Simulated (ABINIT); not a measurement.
Crystal: LaAg.

```
La Ag
1.0
     3.76000    0.00000    0.00000
     0.00000    3.76000    0.00000
     0.00000    0.00000    3.76000
La Ag
1 1
Direct
  0.50000 0.50000 0.50000
  0.00000 0.00000 0.00000
```

| Item | Value |
| --- | --- |
| Program | ABINIT 10.8.3 (patched build) |
| Task | relaxation of cell and atoms |
| Functional | LDA |
| Potentials or basis | JTH PAW LDA v2.0 |
| Cutoff | 544 eV |
| k mesh | 5 × 5 × 5 |
| Occupations | fermi-dirac, width 0.05 eV |
| Spin | no spin polarisation |

At the start: pressure -2.2 GPa; volume 26.58 Å³/atom.

Task: Where does the relaxation end?

Result: Over 4 steps the energy falls by 7.1 meV/atom and the volume is 25.60 Å³/atom (-3.7 %); space group Pm-3m (No. 221, to 0.05 Å).

Step by step:
```
step  energy change (eV)  largest force (eV/Å)  pressure (GPa)  volume (Å³)
   1              0.0000                0.0000           -2.24        53.16
   2             -0.0047                0.0000           -1.86        52.79
   3             -0.0141                0.0000            0.09        51.13
   4             -0.0141                0.0000            0.00        51.21
```

Final structure:
```cif
data_structure
_symmetry_space_group_name_H-M 'P 1'
_symmetry_Int_Tables_number 1
_cell_length_a 3.7134
_cell_length_b 3.7134
_cell_length_c 3.7134
_cell_angle_alpha 90.000
_cell_angle_beta 90.000
_cell_angle_gamma 90.000
_cell_volume 51.21
loop_
_atom_site_label
_atom_site_type_symbol
_atom_site_fract_x
_atom_site_fract_y
_atom_site_fract_z
_atom_site_occupancy
La1 La 0.50000 0.50000 0.50000 1
Ag1 Ag 0.00000 0.00000 0.00000 1
```

Run time: the LDA cell relaxation behind this (2 atoms in its input) took 26 s (wall time) on 4 MPI ranks of AMD EPYC 7R43 (Zen 3). The command was `mpirun --bind-to none -np 4 abinit run.abi > log 2>&1`. The host was shared with other jobs, which can slow a run.
